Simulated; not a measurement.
MnSn2: levels along high-symmetry lines

```
CELL_PARAMETERS angstrom
-3.32300 3.32300 2.71250
3.32300 -3.32300 2.71250
3.32300 3.32300 -2.71250
ATOMIC_POSITIONS crystal
Mn 0.75000 0.75000 0.00000
Mn 0.25000 0.25000 0.00000
Sn 0.15900 0.65900 0.81800
Sn 0.65900 0.84100 0.50000
Sn 0.84100 0.34100 0.18200
Sn 0.34100 0.15900 0.50000
```

Atoms are numbered in the order listed.

The cell is COD entry 1538365, as deposited and not checked against the literature; nothing was relaxed. It is an old determination, and later ones may differ.

The magnetic state is the one reached from the start moments; no search over orders was made, so it needn't be the ground state.

No spin–orbit coupling, which matters for the heavy atoms here.

All numbers below come from an electronic-structure code, DFT, PBE, all-electron LAPW, scalar-relativistic.

The runs use a Γ-centred 8×8×7 k mesh, Fermi–Dirac smearing of 0.05 eV, basis error target 1 meV/atom, spin-polarised from start moments Mn1 4, Mn2 4 μB, ending with a cell moment of 4.48 μB; this mesh doesn't keep the crystal's whole symmetry, which leaves small spurious terms.

Points in fractions of the reciprocal vectors of this cell: Γ (0, 0, 0), X (0, 0, 0.5), M (-0.5, 0.5, 0.5), Z (0.417, 0.417, -0.417), Z0 (-0.417, 0.583, 0.417), P (0.25, 0.25, 0.25). The path joins them by straight lines in the order Γ–X–M–Γ–Z–Z0–M–X–P; legs that retrace an earlier one aren't tabulated. Energies are in eV from the Fermi level.

Task: Metal or insulator at this level of theory?

Result: No gap opens: metallic or semimetallic.

Task: Tabulate bands 53 to 59 of the spin-down channel, counted from the lowest band of the run, along the path.

Result: 
| k (1/Å) | point | band 53 | band 54 | band 55 | band 56 | band 57 | band 58 | band 59 |
| --- | --- | --- | --- | --- | --- | --- | --- | --- |
| 0.00 | Γ | -2.06 | -2.05 | -1.97 | -1.51 | -0.84 | -0.70 | 0.27 |
| 0.17 |  | -2.29 | -1.85 | -1.51 | -1.25 | -0.94 | -0.73 | 0.47 |
| 0.33 |  | -1.66 | -1.51 | -1.21 | -1.11 | -0.80 | -0.54 | 0.51 |
| 0.50 |  | -1.68 | -1.60 | -1.49 | -0.76 | -0.51 | -0.04 | 0.51 |
| 0.67 | X | -2.27 | -1.84 | -1.49 | -0.69 | -0.11 | 0.12 | 0.51 |
| 0.84 |  | -1.59 | -1.23 | -1.14 | -0.66 | 0.02 | 0.18 | 0.53 |
| 1.00 |  | -1.65 | -0.78 | -0.52 | -0.09 | 0.35 | 0.39 | 0.73 |
| 1.17 |  | -1.21 | -0.72 | -0.33 | 0.21 | 0.58 | 0.91 | 1.08 |
| 1.34 | M | -1.10 | -0.70 | -0.26 | -0.01 | 0.71 | 0.92 | 1.43 |
| 1.57 |  | -1.27 | -0.73 | -0.43 | 0.28 | 0.36 | 0.63 | 1.06 |
| 1.81 |  | -1.63 | -1.16 | -0.86 | -0.62 | -0.46 | -0.09 | 1.13 |
| 2.05 |  | -1.94 | -1.56 | -1.47 | -1.22 | -1.19 | -0.62 | 0.72 |
| 2.28 | Γ | -2.06 | -2.05 | -1.97 | -1.51 | -0.84 | -0.70 | 0.27 |
| 2.52 |  | -2.39 | -1.02 | -1.01 | -0.73 | -0.55 | -0.42 | 0.49 |
| 2.76 |  | -1.68 | -0.43 | -0.35 | 0.15 | 0.15 | 0.29 | 0.37 |
| 3.01 |  | -1.59 | -0.41 | -0.21 | -0.20 | 0.38 | 0.78 | 0.86 |
| 3.25 | Z | -1.95 | -0.59 | -0.23 | 0.59 | 0.62 | 0.88 | 1.13 |
| 3.55 |  | -1.44 | -0.56 | -0.36 | -0.24 | 0.33 | 0.62 | 1.06 |
| 3.86 |  | -0.77 | -0.77 | -0.43 | -0.43 | 0.41 | 0.41 | 1.03 |
| 4.16 |  | -1.44 | -0.56 | -0.36 | -0.24 | 0.33 | 0.62 | 1.06 |
| 4.47 | Z0 | -1.95 | -0.59 | -0.23 | 0.59 | 0.62 | 0.88 | 1.13 |
| 4.52 |  | -1.72 | -0.64 | -0.24 | 0.44 | 0.66 | 1.02 | 1.10 |
| 4.56 |  | -1.44 | -0.67 | -0.25 | 0.26 | 0.69 | 0.96 | 1.27 |
| 4.61 |  | -1.20 | -0.70 | -0.26 | 0.07 | 0.70 | 0.93 | 1.39 |
| 4.66 | M | -1.10 | -0.70 | -0.26 | -0.01 | 0.71 | 0.92 | 1.43 |
| 5.33 | X | -2.27 | -1.84 | -1.49 | -0.69 | -0.11 | 0.12 | 0.51 |
| 5.47 |  | -2.05 | -1.81 | -1.49 | -0.66 | -0.18 | -0.06 | 0.46 |
| 5.62 |  | -1.49 | -1.49 | -1.22 | -0.70 | -0.44 | -0.32 | 0.33 |
| 5.76 |  | -1.50 | -1.18 | -0.97 | -0.83 | -0.24 | -0.19 | 0.22 |
| 5.91 | P | -1.55 | -1.55 | -0.93 | -0.93 | 0.04 | 0.05 | 0.48 |

Time and hardware: the run behind this (6 atoms in its input) needed 3.9 min on 2 threads (processor not recorded). The program was a development build.
